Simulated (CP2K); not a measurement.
## GaAs under changes of volume

One of the cells (19.367 Å³/atom); the others are scaled copies at fixed shape and fractional positions:

```
As Ga
1.0
     3.90785    0.00000    0.00000
    -2.77950    2.74695    0.00000
    -0.36327   -1.45600    3.60824
As Ga
1 1
Direct
  0.95242 0.95242 0.00000
  0.60206 0.10206 0.50000
```

Measurements of this composition are mostly on another form, of space group No. 216.

| Item | Value |
| --- | --- |
| Program | CP2K 2026.2 |
| Functional | PBE |
| Potentials or basis | POTENTIAL_UZH As GTH-PBE-q5, Ga GTH-PBE-q13; TZVP-MOLOPT-PBE-GTH basis |
| Density cutoff | 6123 eV |
| k mesh | 10 × 10 × 10 |
| Occupations | fermi-dirac, width 0.05 eV |
| Spin | no spin polarisation |

| volume (Å³/atom) | energy over the lowest point (meV/atom) | pressure (GPa) | largest force (eV/Å) |
| --- | --- | --- | --- |
| 18.205 | ? | ? | ? |
| 18.592 | 9.33 | 3.4 | 0.001 |
| 18.979 | 2.91 | 1.9 | 0.004 |
| 19.367 | 0.00 | 0.5 | 0.007 |
| 19.754 | 0.28 | -0.7 | 0.010 |
| 20.141 | 3.40 | -1.8 | 0.012 |
| 20.529 | 9.04 | -2.8 | 0.015 |

What does the run at 18.205 Å³/atom give?

Energy over the lowest point 19.65 meV/atom; pressure 5.2 GPa; largest force 0.005 eV/Å.

Worked out: A Birch-Murnaghan fit of order 3 (a polynomial in V^(-2/3)) to the other rows has its minimum at 19.52 Å³/atom with B0 = V·E''(V) = 63 GPa and B' = 4.6 at fixed shape and positions, which overstates the stiffness. It gives 19.72 meV/atom at 18.205 Å³/atom, against the run's 19.65, and -dE/dV = 5.2 GPa, against 5.2.

Energies are extrapolated to zero smearing.

Caveats: the basis of atomic orbitals isn't converged, which shifts pressures, moduli and gaps.

Cost: 7 timed runs behind this (PBE single point; inputs of 2 atoms) took 47 to 82 s of wall time each (median 59 s), on one thread of Arm Neoverse V2. Launch command: `OMP_NUM_THREADS=1 cp2k.psmp -i gaas_eos.inp -o gaas_eos.out`. The hosts were shared with other jobs, which can slow a run.
